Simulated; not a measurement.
**GaS at fixed geometry**

The system is GaS, a database entry, slightly rescaled. Wanted, at the geometry given: its forces and stress, its levels, and how its atoms share the electrons.

Method: DFT, PBE, no spin polarisation, plane waves, PAW.

**Measured values to compare with.**

“Vapor-liquid-solid growth of highly-mismatched semiconductor nanowires with high-fidelity van der Waals layer stacking”, 2022, arxiv:2211.03366 quotes, for a bulk crystal of GaS at 77 K: band gap 2.59 eV (indirect).

How close the calculation comes is told below.

## (1) Geometry

Symmetry: P6_3/mmc, No. 194, hexagonal system. The conventional cell has a = 3.600 Å, b = 3.600 Å, c = 15.563 Å, α = 90.00°, β = 90.00°, γ = 120.00°. Around Ga (site symmetry 3m) lie 3 S at 2.35 Å and 1 Ga at 2.49 Å. Around S (site symmetry 3m) lie 3 Ga at 2.35 Å.

Coordinates:

```
CELL_PARAMETERS angstrom
1.79976 3.11728 0.00000
-1.79976 3.11728 0.00000
0.00000 0.00000 15.56278
ATOMIC_POSITIONS crystal
Ga 0.33333 0.33333 0.17000
Ga 0.66667 0.66667 0.67000
Ga 0.33333 0.33333 0.33000
Ga 0.66667 0.66667 0.83000
S 0.33333 0.33333 0.60000
S 0.66667 0.66667 0.10000
S 0.33333 0.33333 0.90000
S 0.66667 0.66667 0.40000
```

The run starts from a saved solution of this cell (checkpoint.read), perhaps found on another mesh.

## (2) The run

Contents of input.yaml:

```yaml
crystal:
  lattice:
    - [1.79976, 3.117275, 0.0]
    - [-1.79976, 3.117275, 0.0]
    - [0.0, 0.0, 15.562779]
  atoms:
    - { symbol: Ga, position: [0.33333, 0.33334, 0.17] }
    - { symbol: Ga, position: [0.66666, 0.66667, 0.67] }
    - { symbol: Ga, position: [0.33333, 0.33334, 0.33] }
    - { symbol: Ga, position: [0.66667, 0.66667, 0.83] }
    - { symbol: S, position: [0.33333, 0.33334, 0.6] }
    - { symbol: S, position: [0.66666, 0.66667, 0.1] }
    - { symbol: S, position: [0.33333, 0.33334, 0.9] }
    - { symbol: S, position: [0.66667, 0.66667, 0.4] }
  symmetry: { tolerance: 0.0003 }
kpoints:
  mp_grid: { grid: [8, 8, 2], shift: [0, 0, 0] }
  band_path:
    path:
      - [0.0, 0.0, 0.0]
      - [0.5, 0.0, 0.0]
      - [0.66666667, 0.33333333, 0.0]
      - [0.0, 0.0, 0.0]
      - [0.0, 0.0, 0.5]
      - [0.5, 0.0, 0.5]
      - [0.66666667, 0.33333333, 0.5]
      - [0.0, 0.0, 0.5]
      - [0.5, 0.0, 0.5]
      - [0.5, 0.0, 0.0]
      - [0.66666667, 0.33333333, 0.5]
    npoints: 6
magnetization:
  spin_polarized: false
scf:
  occupations: { method: fermi_dirac }
  lower_state_search: "off"
  max_iter: 200
hamiltonian:
  pseudopotentials: { kind: paw }
  xc: pbe
basis:
  ecutwfc: 420
  fft_grid_basis: typed
output:
  forces: true
  stress: true
  eigenvalues: true
  bader: true
  populations: true
  elf: true
  write_potential: true
  volumetric_format: npy
  dos:
    e_range: [-12, 8]
    de: 0.05
    projected: { site_lists: { Ga: [Ga], S: [S] } }
checkpoint:
  read: saved_state
```

The log of the run:

```text
Warning: the atoms were moved onto the symmetric positions of the space group found under crystal.symmetry.tolerance 3.0e-4 (fractional; no operation is sought that the atoms, as they stand in a round, miss by more than twice it, and no atom is moved by as much as it), and the run uses the moved positions. Before a round's move an operation carried an atom to 3.60e-5 Å from where it should land, the largest such distance. Atom 0 (counting from 0) moved farthest, by 2.08e-5 Å; the longest move in fractions of the cell, of whichever atom, is 0.02 of the tolerance, in 1 round. To run the atoms as typed, lower crystal.symmetry.tolerance until the operations that they miss are no longer found, or set crystal.symmetry.detect: false (a key that needs symmetry detection or time reversal refuses this as the deck is read). The positions used, in the order of the run's atom list: position: [0.3333333333333333, 0.33333333333333337, 0.17]; position: [0.6666666666666666, 0.6666666666666666, 0.67]; position: [0.3333333333333333, 0.33333333333333337, 0.33]; position: [0.6666666666666666, 0.6666666666666666, 0.83]; position: [0.3333333333333333, 0.33333333333333337, 0.6]; position: [0.6666666666666666, 0.6666666666666666, 0.1]; position: [0.3333333333333333, 0.33333333333333337, 0.9]; position: [0.6666666666666666, 0.6666666666666666, 0.4]; The lattice was moved too: crystal.lattice keeps the space group found at crystal.symmetry.tolerance 3.0e-4 only nearly: the operation that it misses by the most changes a squared length by the fraction 4.23e-7. The run uses the lattice that is a stretch of the typed one, with no rotation, onto the one that keeps every operation to a double's rounding (on a very oblique basis the stretch itself rounds by more); the deck's lattice vector that moved farthest moved by 4.40e-7 Å. To run the lattice as typed, set crystal.symmetry.tolerance under 4.23e-7, the least fraction by which an operation that the lattice misses changes a squared length (the same key also sets how far an atom may lie from its image, so lowering it can lose operations that the atoms keep only within it), or set crystal.symmetry.detect: false, as for the atoms. crystal.lattice made exact, in Å and degrees: [[1.7997597801940588, 3.117275380715104, 0.0], [-1.7997597801940588, 3.117275380715104, 0.0], [0.0, 0.0, 15.562779]]. Pasted over the deck's crystal.lattice, beside positions in fractional coordinates, it runs the same cell (given as lengths and angles, that cell in the form's own orientation, a rigid turn of the misfit's size from the one run here, for which a checkpoint.post_process_only pass over this run's state can be refused: where this run relaxes nothing, give such a pass this deck's own crystal.lattice, as typed; behind a relaxation, as crystal.lattice, the state's own cell, identity.cell in its checkpoint.json), and a matrix so pasted ends this notice, except on a very skew basis of the lattice, where the rounding of the pasted numbers themselves can read as a misfit: the cell is then moved again, and that move is told again. The lattice as run is in this notice's lattice.as_run_ang field (Run.prep()["deck_notices"] in Python, the deck_notice line of an events file, deck_notices of dft run --dry-run=json, or deck_notices in record.json in the deck's checkpoint.write directory).
Warning: checkpoint.read: basis.xc_grid differs: saved 1, current 2 (points along each axis for each point of the dense box; where the key is left out runs that use forces, runs that use the stress, dielectric runs by a finite field, finite-displacement phonons, runs of phonons.displacement_patterns under a GGA or a meta-GGA, phonons by method: dfpt, dielectric runs by the response, runs on support functions, runs on PAW files under a meta-GGA or a hybrid on one, runs at kind: all_electron or under a hybrid on a GGA, runs under a text's formulas of a gradient, and runs on PAW files that evaluate rPW86 or Becke's exchange or LYP's correlation can take a finer level, which can go by the root key accuracy; a number is taken as typed: the saved number, typed, holds this deck to the state's level, where the deck is accepted there); the SCF iterates at this deck's level from the saved density; a trajectory continued from that state goes on on another energy surface; basis.xc_grid: 1, typed and accepted, keeps it on the saved one
Warning: RAYON_NUM_THREADS=1 ignored (pool sized by the plan → 1); use --threads N
Engine: dft, x86_64-unknown-linux-gnu
Pseudopotentials: kind: paw
Pseudopotential: Ga, paw, valence charge 13, recommended cutoff 420 eV (normal), Ga.paw
Pseudopotential: S, paw, valence charge 6, recommended cutoff 420 eV (normal), S.paw
Functional definition: PBE
  parameter kappa = 0.804
  parameter beta = 0.06672455060314922
  exchange = pbe_x(kappa = kappa, mu = beta*pi^2/3)
  correlation = pbe_c(beta = beta)
Crystal: 8 atoms, lattice volume = 174.625 Å³
Basis set: ecut = 420 eV, 3377 PW (Γ), exchange–correlation on 50×50×216 points (8 copies of the dense FFT grid, shifted against one another)
Bands: 46, of which v1, the nominal top of the filled ones, is band 38 counted from 1 (37 counted from 0)
Symmetry: 24 space group operations
Space group: P63/mmc (ITA 194), of the structure as read, at distance tolerance 1.7e-3 Å
k-points: 20 of 128
Non-local potential: Ga, projectors of the file, l = 0: 2, l = 1: 2, l = 2: 3, l = 3: 1
Non-local potential: S, projectors of the file, l = 0: 2, l = 1: 2, l = 2: 2
PAW form: soft (Blöchl's): semilocal exchange-correlation on the pseudo side does not see the compensation charge
PAW one-centre angular grid: Ga, 590 points (default); XC on 64 Gauss nodes
PAW one-centre angular grid: S, 110 points (default); XC on 64 Gauss nodes
Initial density: read from a saved state, or passed on in memory by an earlier SCF of this step, an earlier step, the calling program or the single point that the run made first
Initial wavefunctions: pseudopotential atomic-orbital guess
Functional: x = pbe(κ = 0.804, μ = 0.2195149727645171), c = pbe(β = 0.06672455060314922)
iter 1 solved again at ethr=8.21e-7 eV; its pass at ethr=3.10e-3 eV (dr2=6.24e-4 eV) is discarded
SCF iter   1: F=—  HF=-18745.490281 eV  |F-HF|=—  |Δ(HF+E_count)|=         —  Δρ=4.39e-4  dr2=6.13e-4  ethr=8.21e-7  ⟨swp⟩=3.0  Hψ=5496  notcnv=0
preconditioner: auto → Resta (q_TF=auto, 2.375 Å⁻¹)  ε∞=4.0  [insulator: Δε(μ)=1.577 eV  Ē_g=14.102 eV  σ=0.100 eV  W_gap=1.00  n_scr=52 (ndim 8)  ℏωp=24.5 eV  f_vac=0.034  D(μ)=0.00/eV (n_scr^D=0)  ε∞_Penn≈4.0]
SCF iter   2: F=—  HF=-18745.490640 eV  |F-HF|=—  |Δ(HF+E_count)|=   3.59e-4  Δρ=2.17e-4  dr2=4.49e-5  ethr=8.06e-7  ⟨swp⟩=2.4  Hψ=1309  notcnv=0
SCF iter   3: F=—  HF=-18745.491016 eV  |F-HF|=—  |Δ(HF+E_count)|=   3.76e-4  Δρ=1.04e-4  dr2=1.32e-5  ethr=5.90e-8  ⟨swp⟩=2.0  Hψ=1684  notcnv=0
SCF iter   4: F=—  HF=-18745.491068 eV  |F-HF|=—  |Δ(HF+E_count)|=   5.28e-5  Δρ=3.90e-5  dr2=1.78e-6  ethr=1.74e-8  ⟨swp⟩=2.0  Hψ=1684  notcnv=0
SCF iter   5: F=—  HF=-18745.491076 eV  |F-HF|=—  |Δ(HF+E_count)|=   7.33e-6  Δρ=1.15e-5  dr2=2.79e-7  ethr=2.35e-9  ⟨swp⟩=2.0  Hψ=1684  notcnv=0
SCF iter   6: F=-18745.491077 eV  HF=-18745.491077 eV  |F-HF|=2.99e-8  |Δ(HF+E_count)|=   9.69e-7  Δρ=2.88e-6  dr2=1.55e-8  ethr=1.32e-10  ⟨swp⟩=10.5  Hψ=6630  notcnv=0
SCF 1 converged in 6 iterations: F = -18745.491077 eV  dr2 = 1.55e-8
NSCF: frozen V_eff on 61 k-points
SCF converged after 6 iterations
Free energy (F): -18745.491077 eV
Harris-Foulkes:  -18745.491077 eV  (|F-HF|=2.99e-8)
Internal energy: -18745.491016 eV  (E = F + TS)
E sigma→0 (E₀):  -18745.491047 eV
Entropy (-TS):   -0.000060 eV (-0.008 meV/atom)
Fermi energy:    6.941267 eV
--- Per-component energies (eV) ---
  E_band       = -324.596829
  E_kinetic    = 887.484455
  E_local      = -10022.676912  (includes V_loc(G=0)·N_el)
  E_nonlocal   = 1815.533806
  E_hartree    = 4621.634181
  E_xc         = -662.989052
  E_vxc        = -579.280783  (∫ρ·V_xc dr)
  E_paw        = -10359.058108  (= ΣΔE_a)
  E_vpaw       = -1668.917805  (= ΣTr[D̂ρ^β])
  E_aug_tail   = -0.000429  (compensation charges beyond the density's cutoff)
  E_ewald      = -5025.418957
  E_smearing   = -0.000060  (= −TS)
  E_closure    = -0.000000  (closes the sum)
  Σ components = -18745.491077   (vs F -18745.491077, Δ=0.00e0)
--- Forces (eV/Å), atoms counted from 1 ---
  atom   1  Ga     0.00000000     0.00000000     0.19748067
  atom   2  Ga     0.00000000    -0.00000000     0.19748067
  atom   3  Ga    -0.00000000     0.00000000    -0.19748067
  atom   4  Ga    -0.00000000    -0.00000000    -0.19748067
  atom   5  S     -0.00000000     0.00000000     0.06300363
  atom   6  S      0.00000000    -0.00000000     0.06300363
  atom   7  S      0.00000000     0.00000000    -0.06300363
  atom   8  S     -0.00000000    -0.00000000    -0.06300363
  max |Σ_I F_I| component: 1.85e-17 eV/Å
--- Stress (GPa, compression-positive) ---
        1.586346       0.000000       0.000000
        0.000000       1.586346       0.000000
        0.000000       0.000000       0.735496
  P = ⅓ Tr σ = 1.3027 GPa (13.027 kbar)
--- Band table (eV; the first three rows and the last of 20) ---
  k-point 0: bands = ["-8.7255", "-8.7222", "-8.6109", "-8.6109", "-8.6107", "-8.6107", "-8.5641", "-8.5641", "-8.5640", "-8.5640", "-8.5267", "-8.5267", "-8.5267", "-8.5267", "-8.4861", "-8.4679", "-8.3899", "-8.3899", "-8.3898", "-8.3898", "-7.9325", "-7.7398", "-7.6515", "-7.4480", "-0.6788", "-0.2367", "1.6025", "2.7299", "4.5889", "4.5889", "4.6765", "4.6765", "4.6951", "4.6951", "4.7753", "4.7861", "4.7861", "6.1988", "7.7767", "8.4880", "9.0093", "9.2074", "10.8295", "10.8295", "10.9419", "10.9419"]
  k-point 1: bands = ["-8.7239", "-8.7239", "-8.6108", "-8.6108", "-8.6108", "-8.6108", "-8.5641", "-8.5641", "-8.5641", "-8.5641", "-8.5267", "-8.5267", "-8.5267", "-8.5267", "-8.4773", "-8.4773", "-8.3898", "-8.3898", "-8.3898", "-8.3898", "-7.8657", "-7.8657", "-7.5199", "-7.5199", "-0.4878", "-0.4878", "2.1278", "2.1278", "4.6166", "4.6166", "4.6166", "4.6166", "4.7567", "4.7567", "4.7567", "4.7567", "5.4803", "5.4803", "8.2233", "8.2233", "9.0912", "9.0912", "10.8815", "10.8815", "10.8815", "10.8815"]
  k-point 2: bands = ["-8.7481", "-8.7410", "-8.6507", "-8.6406", "-8.6387", "-8.6373", "-8.6051", "-8.6049", "-8.5547", "-8.5546", "-8.5321", "-8.5319", "-8.5237", "-8.5237", "-8.4459", "-8.4408", "-8.3910", "-8.3909", "-8.3663", "-8.3662", "-7.7186", "-7.5370", "-7.4717", "-7.2726", "-0.5434", "-0.1611", "1.7047", "2.4835", "3.5641", "3.7214", "3.7219", "4.0772", "4.3441", "4.4547", "4.4695", "4.5864", "5.0828", "6.0911", "8.5795", "9.0270", "9.5257", "9.7397", "10.4275", "10.6280", "11.1230", "11.1948"]
  k-point 19: bands = ["-8.8809", "-8.8809", "-8.8235", "-8.8235", "-8.6418", "-8.6418", "-8.6069", "-8.6069", "-8.5375", "-8.5375", "-8.5084", "-8.5084", "-8.5068", "-8.5068", "-8.4311", "-8.4311", "-8.4119", "-8.4119", "-8.2714", "-8.2714", "-5.9576", "-5.9576", "-5.8520", "-5.8520", "-1.0487", "-1.0487", "-0.2385", "-0.2385", "1.5521", "1.5521", "1.9855", "1.9855", "3.1093", "3.1093", "3.7757", "3.7757", "4.3922", "4.3922", "8.3450", "8.3450", "9.1402", "9.1402", "10.5202", "10.5202", "11.3353", "11.3353"]
--- Löwdin populations: 8 sites ---
  site symbol       q [e]
     0     Ga     12.8471
     1     Ga     12.8471
     2     Ga     12.8471
     3     Ga     12.8471
     4      S      6.0846
     5      S      6.0846
     6      S      6.0846
     7      S      6.0846
  spilling = 0.003598 (of n_electrons = 76.000000)
--- Bader charges: 8 sites ---
  site symbol  charge [e]  shift [e]
     0     Ga      0.8180     0.0025
     1     Ga      0.8180     0.0025
     2     Ga      0.8180     0.0025
     3     Ga      0.8180     0.0025
     4      S     -0.8180     0.0025
     5      S     -0.8180     0.0025
     6      S     -0.8180     0.0025
     7      S     -0.8180     0.0025
  estimated error of the sums over rays = 3.1e-4 e
```

Run time: 60 s. Hardware: 1 thread, shared host; peak memory 0.69 GiB.

## (3) Forces and stress

The largest forces, with each atom's nearest neighbour:

```
atom  force (eV/Å)  nearest  distance (Å)             direction
 Ga1         0.197       S6          2.35  (others are as near)
 Ga3         0.197       S8          2.35  (others are as near)
 Ga2         0.197       S5          2.35  (others are as near)
 Ga4         0.197       S7          2.35  (others are as near)
  S5         0.063      Ga2          2.35  (others are as near)
  S6         0.063      Ga1          2.35  (others are as near)
  S7         0.063      Ga4          2.35  (others are as near)
  S8         0.063      Ga3          2.35  (others are as near)
```

Principal stresses (compression positive): 0.74, 1.59, 1.59 GPa; their mean, the pressure, is 1.30 GPa.

## (4) The band path (bands.tsv)

bands.tsv at the labelled points (eV, zero at the valence-band top on the mesh):

```
point  band 36  band 37  band 38  band 39  band 40  band 41
    Γ    -1.41    -1.41     0.00     1.58     2.29     2.81
    M    -2.34    -2.15    -1.61     1.59     1.66     2.07
    K    -2.33    -1.93    -1.93     1.80     2.31     3.12
    Γ    -1.41    -1.41     0.00     1.58     2.29     2.81
    A    -1.44    -0.72    -0.72     2.02     2.02     2.89
    L    -2.54    -1.88    -1.88     1.79     1.79     2.02
    H    -2.51    -1.81    -1.81     2.03     2.03     3.02
    A    -1.44    -0.72    -0.72     2.02     2.02     2.89
    L    -2.54    -1.88    -1.88     1.79     1.79     2.02
    M    -2.34    -2.15    -1.61     1.59     1.66     2.07
    H    -2.51    -1.81    -1.81     2.03     2.03     3.02
```

The same bands between the corners:

```
distance (1/Å)  band 38  band 39
          0.00     0.00     1.58
          0.34    -0.21     2.66
          0.67    -1.08     1.84
          1.01    -1.61     1.59
          1.20    -1.60     2.01
          1.40    -1.66     2.07
          1.59    -1.93     1.80
          1.98    -1.11     2.59
          2.37    -0.29     2.92
          2.75     0.00     1.58
          2.82    -0.11     1.66
          2.89    -0.38     1.84
          2.96    -0.72     2.02
          3.29    -0.57     2.79
          3.63    -1.12     2.07
          3.96    -1.88     1.79
          4.16    -1.84     2.14
          4.35    -1.81     2.21
          4.54    -1.81     2.03
          4.93    -1.26     2.73
          5.32    -0.59     2.99
          5.71    -0.72     2.02
          6.04    -0.57     2.79
          6.38    -1.12     2.07
          6.72    -1.88     1.79
          6.78    -1.75     1.67
          6.85    -1.65     1.60
          6.92    -1.61     1.59
          7.12    -1.63     2.01
          7.33    -1.72     2.14
          7.53    -1.81     2.03
```

## (5) Density of states

Counts of states in windows (eV from the Fermi level; tetrahedra), total and projected:

```
from    to  total  Ga s  Ga p   S p
-9.0  -8.0   0.28  0.15  0.02  0.11
-8.0  -7.0   5.00  2.13  0.65  1.79
-7.0  -6.0   1.43  0.42  0.15  0.74
-6.0  -5.0   1.55  0.28  0.23  0.89
-5.0  -4.0   5.19  0.24  1.37  3.38
-4.0  -3.0   8.17  0.15  1.45  6.32
-3.0  -2.0   4.35  0.24  1.05  2.95
-2.0  -1.0   1.97  0.17  0.46  1.27
-1.0   0.0   0.06  0.00  0.01  0.05
 0.0   1.0   0.01  0.00  0.01  0.00
 1.0   2.0   4.43  0.94  1.54  1.33
 2.0   3.0   3.55  1.31  0.76  1.08
```

On the mesh the valence top lies at -0.74 eV and the conduction bottom at 0.84 eV on this scale.

## (6) Atomic charges

Gathered by element (positive charge: electrons given up): Löwdin charges also hold the electrons that the projection spills.

```
element  atoms  Bader charge (e)  Bader volume (Å³)  Löwdin charge (e)
     Ga      4             +0.82               16.4              +0.15
      S      4             -0.82               27.3              -0.08
```

The Löwdin projection spills 0.4 % of the electrons and depends on the orbitals chosen; where it disagrees with Bader's partition, neither is an observable.

## (7) Real-space fields

Maps in the plane spanned by a and b at height 0.670 along c (axes of the input's cell), one cell: a runs left to right (11 points from zero), b bottom to top (11 points), 60° apart. These are the smooth PAW fields, not the true ones near the nuclei.

Valence density. Values in e/Å³, 11 rows by 11 columns:
```
 0.04  0.04  0.07  0.14  0.30  0.60  0.81  0.60  0.30  0.14  0.07
 0.08  0.06  0.08  0.14  0.35  1.16  4.32  4.28  1.15  0.35  0.14
 0.15  0.11  0.11  0.15  0.30  1.15 11.40 35.10 11.40  1.15  0.30
 0.26  0.18  0.17  0.18  0.26  0.60  4.28 35.20 35.10  4.28  0.60
 0.36  0.27  0.26  0.26  0.27  0.36  0.81  4.28 11.40  4.32  0.81
 0.36  0.31  0.33  0.34  0.33  0.31  0.36  0.60  1.15  1.16  0.60
 0.26  0.27  0.33  0.38  0.38  0.33  0.27  0.26  0.30  0.35  0.30
 0.15  0.18  0.26  0.34  0.38  0.34  0.26  0.18  0.15  0.14  0.14
 0.08  0.11  0.17  0.26  0.33  0.33  0.26  0.17  0.11  0.08  0.07
 0.04  0.06  0.11  0.18  0.27  0.31  0.27  0.18  0.11  0.06  0.04
 0.03  0.04  0.08  0.15  0.26  0.36  0.36  0.26  0.15  0.08  0.04
```

ELF. Ten even steps from '0' (0.02) to '9' (0.68):
```
00123333321
11123200232
33333200023
45654300003
47887430003
48999843223
47999974333
35899985322
13689986311
01357875310
00134444310
```

Atoms within 0.2 Å of the plane, in fractions of a and b: Ga at (0.67, 0.67).

At the density minimum on some short contacts:

```
contact  length (Å)  minimum at (fraction)  density (e/Å³)   ELF
 Ga1–S6       2.346                   0.45           0.509  0.46
Ga1–Ga3       2.490                   0.50           0.432  0.75
```

```
fraction  Ga1–S6  Ga1–Ga3
     0.2    5.54     4.35
     0.3    1.05    0.907
     0.4   0.537    0.502
     0.5   0.547    0.432
     0.6   0.788    0.502
     0.7    1.13    0.907
     0.8     1.1     4.35
```

(Smooth valence density in e/Å³ at fractions of each contact.)

## (8) Results

```
                                      quantity                value
                                 largest force     0.197 eV/Å on Ga
                                      pressure              1.3 GPa
formation energy (elements from separate runs)        -0.65 eV/atom
                           gap (mesh and path)      1.58 eV, direct
                                 Bader charges  Ga +0.82, S -0.82 e
```

What this shows: There is a gap of 1.58 eV, direct at the points sampled; within 0.7 eV of the edges the states project mainly on S p (70 %) and Ga p (20 %) below and Ga p (42 %), S p (28 %) and Ga s (14 %) above. Gaps from semilocal functionals tend to lie below the measured ones. Ga loses most charge (+0.82 e on average) and S gains most (-0.82 e). At the density minimum between Ga and Ga (2.49 Å) the ELF is 0.75 and the density 0.43 e/Å³, a shared, covalent-like contact. With forces up to 0.20 eV/Å (on Ga), a relaxation would move the atoms.

Against the measured gap of GaS, 2.59 eV (indirect; 77 K; quoted in “Vapor-liquid-solid growth of highly-mismatched semiconductor nanowires with high-fidelity van der Waals layer stacking”, 2022, arxiv:2211.03366), the calculated 1.58 eV is off by -39.1 %. 4 values of this kind are on record (2.53 to 3.05 eV); this one was drawn at random among those near their median. The calculation is for zero temperature, without spin-orbit coupling, at a pressure of 1.3 GPa, and reads a Kohn-Sham gap on the points sampled.
